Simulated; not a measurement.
Runs of the program on GaP. The structure is hexagonal, space group P6_3mc (No. 186). The conventional cell has a = 3.842 Å, b = 3.842 Å, c = 6.333 Å, α = 90.00°, β = 90.00°, γ = 120.00°. Around Ga (site symmetry 3m) lie 4 P at 2.36 to 2.37 Å. Around P (site symmetry 3m) lie 4 Ga at 2.36 to 2.37 Å. Measurements of this composition are mostly on another form, of space group No. 216.

| task | level | potentials or basis | spin | k mesh | cutoff (eV) | smearing | points for each segment of the path | gap on the mesh (eV) | pressure (GPa) | V0 of scaled cells (Å³/atom) | B0 (GPa) | largest force (eV/Å) |
| --- | --- | --- | --- | --- | --- | --- | --- | --- | --- | --- | --- | --- |
| band structure | LDA | built-in PAW | off | 8 × 8 × 4 | 420 | fermi-dirac 0.05 eV | 14 | (a) | -2.8 | - | - | 0.01 |
| equation of state | SVWN5 | built-in PAW | off | 8 × 8 × 4 | 420 | fermi-dirac 0.05 eV | - | - | - | (d) | 90 | - |
| band structure | RPBE | built-in PAW | off | 8 × 8 × 4 | 420 | fermi-dirac 0.05 eV | 14 | 1.46 | 4.6 | - | - | 0.01 |
| single point | PBE | built-in PAW | off | 8 × 8 × 4 | 350 | fermi-dirac 0.05 eV | - | 1.37 | 2.5 | - | - | - |
| band structure | PBE | NC | off | 8 × 8 × 4 | 1088 | fermi-dirac 0.05 eV | 14 | (b) | 2.6 | - | - | - |
| phonons | r2SCAN | built-in PAW | off | 7 × 7 × 4 | 500 | fixed | - | (c) | - | - | - | - |
| equation of state | PBE | built-in PAW | SOC, no magnetisation | 8 × 8 × 4 | 420 | fermi-dirac 0.05 eV | - | - | - | 20.86 | 77 | - |

Alike in all rows: cell as given.

**Question.** Fill in the values left out.

**Answer.** (a) 1.20; (b) 1.36; (c) 1.74; (d) 19.56.

Caveats: the PAW data sets come from PBE, with cores solved anew for the run's functional, which leaves a small shift of forces and pressure (some runs); the cell was scaled at fixed shape and fractional positions, which overstates the stiffness of a crystal with free parameters, most of all of layers and chains (some runs); the cutoff lies under the one recommended for these potentials (some runs); odd divisions of the mesh miss points on the zone boundary, where band edges often lie, so the gap on the mesh can be too wide (some runs).

A k mesh can miss the band edges, and rows without SOC leave out spin-orbit coupling on Ga.

Wall time of the runs: PBE single point (4 atoms), 0.85 s; RPBE band structure (4 atoms), 2.7 s; LDA band structure (4 atoms), 3.8 s; SVWN5 equation of state (4 atoms), 6.6 s; PBE band structure (4 atoms), 8.2 s; PBE equation of state with spin-orbit coupling (4 atoms), 34 s; r2SCAN phonon run, 1.7 min. They ran on 2 threads of AMD EPYC 9B45 (Zen 5). Launch command of the longest: `dft run input.yaml --threads 2 --pin off --max-ram 5120MiB --backend cpu --events-out ev --progress --plain --runs-dir out`. The times give a sense of scale, and aren't a controlled comparison. The hosts were shared, and the program was a development build.
